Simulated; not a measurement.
The system is NiI2.

```xyz
3
Lattice="1.9460 1.1235 6.5447 -1.9460 1.1235 6.5447 0.0000 -2.2470 6.5447" Properties=species:S:1:pos:R:3 pbc="T T T"
I     0.0000    0.0000   14.7255
I     0.0000    0.0000    4.9085
Ni    0.0000    0.0000    0.0000
```

Base run:

- Program: an electronic-structure code
- Functional: PBEsol
- Potentials or basis: built-in PAW
- Cutoff: 420 eV (not typed: the program's choice for these potentials)
- k mesh: 8 × 8 × 8
- Occupations: fermi-dirac, width 0.05 eV
- Spin: collinear spin, ferromagnetic start
- Starting moments: [0.0, 0.0, 1.0] μB
- Hubbard terms: Ni d U = 8 eV

Its results: band gap on the k mesh 1.33 eV, indirect (least direct gap 1.66 eV); pressure -0.3 GPa; net moment 2.00 μB per cell; site moments I +0.12; Ni +1.62 μB; largest force 0.555 eV/Å.

Problem. The run is repeated on the same cell with these changes: hubbard terms from Ni d U = 8 eV to Ni d U = 1 eV. What comes out?

Solution. Band gap on the k mesh 0.03 eV, indirect (least direct gap 0.44 eV); pressure -3.0 GPa; net moment 1.97 μB per cell; site moments I +0.22; Ni +1.29 μB; largest force 0.975 eV/Å.

Caveats: the magnetic or orbital state may not be the lowest; spin-orbit coupling is left out, which moves the levels of the heavy elements; the PAW data sets come from PBE, with cores solved anew for the run's functional, which leaves a small shift of forces and pressure; the density of states is complete only up to the lowest level of the last band computed.

A k mesh can miss the band edges.

Of two timed runs behind this (inputs of 3 atoms), the shorter took 39 s of wall time and the longer 94 s, on 2 threads of Arm Neoverse V1. Launch command: `dft run input.yaml --threads 2 --pin off --max-ram 5632MiB --backend cpu --events-out ev --progress --plain --runs-dir out`. The hosts were shared, so the times are rough. The program was a development build.
